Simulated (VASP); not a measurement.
# TlCl (Fm-3m) in VASP: notebook

The runs below take TlCl through single point, with PBE, HSE(alpha, omega).

Everything below comes from runs of VASP 6.6.1. Logs are shortened: lines on timing, memory, paths and dates and some standing lists are left out, and cuts for length are marked.

## Step 1: The crystal as given

Symmetry: Fm-3m, No. 225, cubic system. The conventional cell has a = 6.439 Å, b = 6.439 Å, c = 6.439 Å, α = 90.00°, β = 90.00°, γ = 90.00°. Around Tl (site symmetry m-3m) lie 6 Cl at 3.22 Å. Cl (site symmetry m-3m) is surrounded by 6 Tl at 3.22 Å.

The cell comes from a database or a generator and needn't be the stable form of this composition.

## Step 2: Single point, PBE

File INCAR:

```
ALGO = Normal ; EDIFF = 1E-6
ENCUT = 500 ; GGA = PE
ISIF = 2 ; ISMEAR = 0
LASPH = True ; LCHARG = False
LREAL = False ; LWAVE = False
NELM = 100 ; PREC = Accurate
SIGMA = 0.02
```

File KPOINTS:

```
k-points
0
Gamma
  4 4 4
```

File POSCAR:

```
TlCl
1.0
    0.0000000000      3.2195507644      3.2195507644
    3.2195507644      0.0000000000      3.2195507644
    3.2195507644      3.2195507644      0.0000000000
Tl Cl
1 1
Direct
    0.0000000000      0.0000000000      0.0000000000
    0.5000000000      0.5000000000      0.5000000000
```

Potentials or basis: VASP PAW PBE potentials, release 64 (Tl_d_GW, Cl_GW).

Run with:

```
> cat potpaw_PBE.64/Tl_d_GW/POTCAR potpaw_PBE.64/Cl_GW/POTCAR > POTCAR
> mpirun -np 1 vasp_std > vasp.out
```

OUTCAR:

```text
EDIFF = 1E-6
   ENCUT = 500
   GGA = PE
   ISIF = 2
   ISMEAR = 0
   LASPH = True
   LREAL = False
   NELM = 100
   PREC = Accurate

 ion  position               nearest neighbor table
   1  0.000  0.000  0.000-
   2  0.500  0.500  0.500-

  LATTYP: Found a face centered cubic cell.
 ALAT       =     6.4391015288

  Lattice vectors:

 A1 = (   0.0000000000,   3.2195507644,   3.2195507644)
 A2 = (   3.2195507644,   0.0000000000,   3.2195507644)
 A3 = (   3.2195507644,   3.2195507644,   0.0000000000)

Analysis of symmetry for initial positions (statically):
=====================================================================
 Subroutine PRICEL returns:
 Original cell was already a primitive cell.

 Routine SETGRP: Setting up the symmetry group for a
 face centered cubic supercell.

 Subroutine GETGRP returns: Found 48 space group operations
 (whereof 48 operations were pure point group operations)
 out of a pool of 48 trial point group operations.

The static configuration has the point symmetry O_h .

Analysis of symmetry for dynamics (positions and initial velocities):
=====================================================================
 Subroutine PRICEL returns:
 Original cell was already a primitive cell.

 Routine SETGRP: Setting up the symmetry group for a
 face centered cubic supercell.

 Subroutine GETGRP returns: Found 48 space group operations
 (whereof 48 operations were pure point group operations)
 out of a pool of 48 trial point group operations.

The dynamic configuration has the point symmetry O_h .

 Subroutine INISYM returns: Found 48 space group operations
 (whereof 48 operations are pure point group operations),
 and found     1 'primitive' translations

----------------------------------------------------------------------------------------

                                     Primitive cell

  volume of cell :      66.7446

  direct lattice vectors                    reciprocal lattice vectors
     0.000000000  3.219550764  3.219550764    -0.155301170  0.155301170  0.155301170
     3.219550764  0.000000000  3.219550764     0.155301170 -0.155301170  0.155301170
     3.219550764  3.219550764  0.000000000     0.155301170  0.155301170 -0.155301170

  length of vectors
     4.553132356  4.553132356  4.553132356     0.268989517  0.268989517  0.268989517

  position of ions in fractional coordinates (direct lattice)
     0.000000000  0.000000000  0.000000000
     0.500000000  0.500000000  0.500000000

  ion indices of the primitive-cell ions
   primitive index   ion index
                 1           1
                 2           2

----------------------------------------------------------------------------------------

 KPOINTS: k-points

Automatic generation of k-mesh.
 Grid dimensions read from file:
 generate k-points for:    4    4    4

 Generating k-lattice:

  Cartesian coordinates                     Fractional coordinates (reciprocal lattice)
    -0.038825292  0.038825292  0.038825292     0.250000000  0.000000000  0.000000000
     0.038825292 -0.038825292  0.038825292     0.000000000  0.250000000  0.000000000
     0.038825292  0.038825292 -0.038825292     0.000000000  0.000000000  0.250000000

  Length of vectors
     0.067247379  0.067247379  0.067247379

  Shift w.r.t. Gamma in fractional coordinates (k-lattice)
     0.000000000  0.000000000  0.000000000

 Subroutine IBZKPT returns following result:
 ===========================================

 Found      8 irreducible k-points:

 Following reciprocal coordinates:
            Coordinates               Weight
  0.000000  0.000000  0.000000      1.000000
  0.250000  0.000000  0.000000      8.000000
  0.500000  0.000000  0.000000      4.000000
  0.250000  0.250000  0.000000      6.000000
  0.500000  0.250000  0.000000     24.000000
 -0.250000  0.250000  0.000000     12.000000
  0.500000  0.500000  0.000000      3.000000
 -0.250000  0.500000  0.250000      6.000000
   k-points           NKPTS =      8   k-points in BZ     NKDIM =      8   number of bands    NBANDS=     15
   number of dos      NEDOS =    301   number of ions     NIONS =      2
   total plane-waves  NPLWV =  46656
   dimension x,y,z NGX =    36 NGY =   36 NGZ =   36
   dimension x,y,z NGXF=    72 NGYF=   72 NGZF=   72
   ions per type =               1   1
   NGX,Y,Z   is equivalent  to a cutoff of  13.14, 13.14, 13.14 a.u.
   NGXF,Y,Z  is equivalent  to a cutoff of  26.29, 26.29, 26.29 a.u.
 SYSTEM =  unknown system
   PREC   = accura    normal or accurate (medium, high low for compatibility)
   ISTART =      0    job   : 0-new  1-cont  2-samecut
   ICHARG =      2    charge: 1-file 2-atom 10-const
   ISPIN  =      1    spin polarized calculation?
   LNONCOLLINEAR =      F non collinear calculations
   LSORBIT =      F    spin-orbit coupling
   LASPH  =      T    aspherical Exc in radial PAW
   ENCUT  =  500.0 eV  36.75 Ry    6.06 a.u.   8.30  8.30  8.30*2*pi/ulx,y,z
   NELM   =    100;   NELMIN=  2; NELMDL= -5     # of ELM steps
   EDIFF  = 0.1E-05   stopping-criterion for ELM
   LREAL  =      F    real-space projection
   EDIFFG = 0.1E-04   stopping-criterion for IOM
   NSW    =      0    number of steps for IOM
   IBRION =     -1    ionic relax: 0-MD 1-quasi-New 2-CG
   NFREE  =      0    steps in history (QN), initial steepest desc. (CG)
   ISIF   =      2    stress and relaxation
   ISYM   =      2    0-nonsym 1-usesym 2-fastsym
   POTIM  = 0.5000    time-step for ionic-motion
   TEBEG  =    0.0;   TEEND  =   0.0 temperature during run
   PSTRESS=    0.0 pullay stress
   NELECT =      22.0000    total number of electrons
   NUPDOWN=      -1.0000    fix difference up-down
   EMIN   =  10.00;   EMAX   =-10.00  energy-range for DOS
   EFERMI =   0.00;   METHOD = LEGACY
   ISMEAR =     0;   SIGMA  =   0.02  broadening in eV -4-tet -1-fermi 0-gaus
   EFERMI_NEDOS =   21; number of points for ismear=-14 and -15
   IALGO  =     38    algorithm
   IMIX   =      4    mixing-type and parameters
     AMIX     =   0.40;   BMIX     =  1.00
     AMIX_MAG =   1.60;   BMIX_MAG =  1.00
  volume/ion in A,a.u.               =      33.37       225.21
  Fermi-wavevector in a.u.,A,eV,Ry     =   1.130864  2.137023 17.399862  1.278854
  Thomas-Fermi vector in A             =   2.267562
   LORBIT       =      0    0 simple, 1 ext, 2 COOP (PROOUT), +10 PAW based schemes
   GGA     = PE    functional components
   LHFCALC =     F    Hartree Fock is set to
   AEXX    =    0.0000 exact exchange contribution
   IVDW    =     0    specifies the selected vdW correction
   LEPSILON=     F    determine dielectric tensor
   LRPA    =     F    only Hartree local field effects (RPA)
 non-spin polarized calculation
 Gauss-broadening in eV      SIGMA  =   0.02
  energy-cutoff  :      500.00
  volume of cell :       66.74
 maximum number of plane-waves:      1708
 NGX is ok and might be reduce to    36
   NGX = 17   NGY = 17   NGZ = 17

 number of electron      22.0000004 magnetization

 Free energy of the ion-electron system (eV)
  ---------------------------------------------------
  ext. energy  EPLUGINS =         0.00000000
  ---------------------------------------------------
  free energy    TOTEN  =        -6.09846536 eV

  energy without entropy =       -6.09846536  energy(sigma->0) =       -6.09846536

 E-fermi :   0.3197     XC(G=0):  -8.2370

 val. band max:        0.0638133781   @ k =   0.5000   0.0000   0.0000
 cond. band min:       2.4877343162   @ k =   0.5000   0.0000   0.0000
 fundamental gap:      2.4239209381
 Fermi energy:         0.3197210296

 k-point     1 :       0.0000    0.0000    0.0000
  band No.  band energies     occupation
      1    -125.0794      2.00000
      2     -13.7631      2.00000
      3      -9.7064      2.00000
      4      -9.7064      2.00000
      5      -9.7064      2.00000
      6      -9.6839      2.00000
      7      -9.6839      2.00000
      8      -3.9429      2.00000
      9      -1.7656      2.00000
     10      -1.7656      2.00000
     11      -1.7656      2.00000
     12       6.9777      0.00000
     13       6.9777      0.00000
     14       6.9777      0.00000
     15       8.9794      0.00000

 k-point     2 :       0.2500    0.0000    0.0000
  band No.  band energies     occupation
      1    -125.0794      2.00000
      2     -13.6821      2.00000
      3      -9.7103      2.00000
      4      -9.7103      2.00000
      5      -9.7067      2.00000
      6      -9.6801      2.00000
      7      -9.6800      2.00000
      8      -4.5303      2.00000
      9      -1.6864      2.00000
     10      -1.6864      2.00000
     11      -0.8803      2.00000
     12       4.2322      0.00000
     13       5.6653      0.00000
     14       5.6653      0.00000
     15       8.7536      0.00000

 k-point     3 :       0.5000    0.0000    0.0000
  band No.  band energies     occupation
      1    -125.0795      2.00000
      2     -13.5979      2.00000
      3      -9.7294      2.00000
      4      -9.7294      2.00000
      5      -9.7091      2.00000
      6      -9.6608      2.00000
      7      -9.6608      2.00000
      8      -4.9369      2.00000
      9      -1.5992      2.00000
     10      -1.5992      2.00000
     11       0.0638      2.00000
     12       2.4877      0.00000
     13       4.8362      0.00000
     14       4.8362      0.00000
     15       9.5140      0.00000
[... 55 lines left out ...]
 k-point     7 :       0.5000    0.5000    0.0000
  band No.  band energies     occupation
      1    -125.0795      2.00000
      2     -13.6250      2.00000
      3      -9.7309      2.00000
      4      -9.6605      2.00000
      5      -9.6504      2.00000
      6      -9.6504      2.00000
      7      -9.5718      2.00000
      8      -3.4562      2.00000
      9      -2.9712      2.00000
     10      -2.2158      2.00000
     11      -2.2158      2.00000
     12       5.0710      0.00000
     13       6.3000      0.00000
     14       6.3000      0.00000
     15       6.5842      0.00000

 k-point     8 :      -0.2500    0.5000    0.2500
  band No.  band energies     occupation
      1    -125.0796      2.00000
      2     -13.6046      2.00000
      3      -9.6928      2.00000
      4      -9.6928      2.00000
      5      -9.6923      2.00000
      6      -9.6504      2.00000
      7      -9.5937      2.00000
      8      -4.0702      2.00000
      9      -2.5972      2.00000
     10      -2.5972      2.00000
     11      -0.8626      2.00000
     12       4.4771      0.00000
     13       5.1209      0.00000
     14       5.1209      0.00000
     15       9.8605      0.00000

------------------------ aborting loop because EDIFF is reached ----------------------------------------

  FORCE on cell =-STRESS in cart. coord.  units (eV):
  Direction    XX          YY          ZZ          XY          YZ          ZX
  --------------------------------------------------------------------------------------
  -------------------------------------------------------------------------------------
  Total        0.3332045      0.3332045      0.3332045     -0.0000000     -0.0000000     -0.0000000
  in kB        7.9984458      7.9984458      7.9984458     -0.0000000     -0.0000000     -0.0000000
  external PRESSURE =       7.9984458 kB  Pullay stress =       0.0000000 kB

 VOLUME and BASIS-vectors are now :
 -----------------------------------------------------------------------------
  energy-cutoff  :      500.00
  volume of cell :       66.74
      direct lattice vectors                 reciprocal lattice vectors
     0.000000000  3.219550764  3.219550764    -0.155301170  0.155301170  0.155301170
     3.219550764  0.000000000  3.219550764     0.155301170 -0.155301170  0.155301170
     3.219550764  3.219550764  0.000000000     0.155301170  0.155301170 -0.155301170

 POSITION                                       TOTAL-FORCE (eV/Angst)
 -----------------------------------------------------------------------------------
      0.00000      0.00000      0.00000        -0.000000     -0.000000     -0.000000
      3.21955      3.21955      3.21955         0.000000      0.000000      0.000000
 -----------------------------------------------------------------------------------
    total drift:                                0.000000      0.000000      0.000000

  FREE ENERGIE OF THE ION-ELECTRON SYSTEM (eV)
  ---------------------------------------------------
  free  energy   TOTEN  =        -6.0984653629 eV

  energy  without entropy=       -6.0984653629  energy(sigma->0) =       -6.09846536
```

Run time: 12 s. Hardware: 1 thread of Intel Xeon Platinum 8488C (Sapphire Rapids), shared host; peak memory 0.21 GiB.

What came out:

* Free energy: -6.0985 eV
* Pressure: 0.8 GPa
* Band gap on the k mesh: 2.42 eV, direct

Levels at points of the mesh, in eV from the valence-band top:
```
           k point  band 7  band 8  band 9  band 10  band 11  band 12  band 13  band 14  band 15
(0.00, 0.00, 0.00)   -9.75   -4.01   -1.83    -1.83    -1.83     6.91     6.91     6.91     8.92
(0.50, 0.00, 0.00)   -9.72   -5.00   -1.66    -1.66     0.00     2.42     4.77     4.77     9.45
(0.50, 0.50, 0.00)   -9.64   -3.52   -3.04    -2.28    -2.28     5.01     6.24     6.24     6.52
```

Caveat: the k mesh is coarse (spacing up to 0.42 Å⁻¹), so the values aren't converged; spin-orbit coupling is left out, which as a rule narrows the gap of such compounds by several tenths of an eV.

[end of part 1 of 2]
